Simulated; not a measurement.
Size of an impurity on the Mg site of MgO: bond length against ionic radius

Calculated with a plane-wave PAW code (scalar-relativistic, PAW set soft_2), PBEsol, not measured. One Mg atom in a supercell of 32 atoms is replaced by an element of the same valence, at the host's cell, and the atoms relax from the perfect sites. The crystal:

```
Mg O
1.0
     0.00000    2.10702    2.10702
     2.10702    0.00000    2.10702
     2.10702    2.10702    0.00000
Mg O
1 1
Direct
  0.00000 0.00000 0.00000
  0.50000 0.50000 0.50000
```

r is the ionic radius for 6-fold coordination (Shannon 1976; Mg: 0.72 Å), d the mean distance to the 6 O around the site (2.11 Å in the host), and E the energy that the cell gains by relaxing. Runs that failed or are kept aside for tests aren't shown.

```
impurity  r (Å)  d (Å)  E (eV)
      Zn   0.74   2.13    0.03
      Cd   0.95   2.22    0.80
      Ca   1.00      ?       ?
      Hg   1.02   2.26    1.64
      Sr   1.18   2.27    2.12
      Pb   1.19   2.30    3.09
```

Question: What bond length does the trend give for Ca, and what did the calculation find?

Answer: A straight line d = a + b r through the 5 complete rows: the means are r = 1.016 and d = 2.236 Å; the sum of (r − mean)² is 0.1377 and that of (r − mean)(d − mean) is 0.0471, so b = 0.34 and a = 1.89 Å. The rows lie within 0.02 Å of it. For Ca the line gives 2.23 Å; the calculation gave 2.20 Å. At the radius of Mg itself the line gives 2.13 Å, against 2.11 Å in the host. The bonds take up about 34 % of the difference in radius; the lattice around the impurity holds them back.

Question: Does the gain follow the square of the size difference?

Answer: An elastic picture has E grow as (r − r(Mg))². The best factor is 12.6 eV/Å², which follows the rows (R² = 0.88; worst Sr, 2.68 against 2.12 eV) and gives 0.99 eV for Ca; the calculation gave 0.62 eV.

Caveats: atoms kept the symmetry of the start, so a distorted state could lie lower; small supercell, so strains of neighbouring images add up.

Cost: 12 of the runs behind this (inputs of 2 to 32 atoms) needed 0.61 to 8 s of wall time each (median 4.3 s), on 8 threads of Arm Neoverse V1. Among them: PBEsol cell relaxation (2 runs, 2 atoms), 1.5 to 1.6 s each; PBEsol single point (2 runs, 32 atoms), 1.3 to 2.3 s each; PBEsol relaxation (6 runs, 32 atoms), 6.2 to 8 s each. Launch command: `dft run input.yaml --threads 8 --pin off --max-ram 16384MiB --backend cpu --events-out ev --progress --plain --runs-dir out`. The times give a sense of scale, and aren't a controlled comparison. The machines were shared, so the times are rough. The program was a development build.
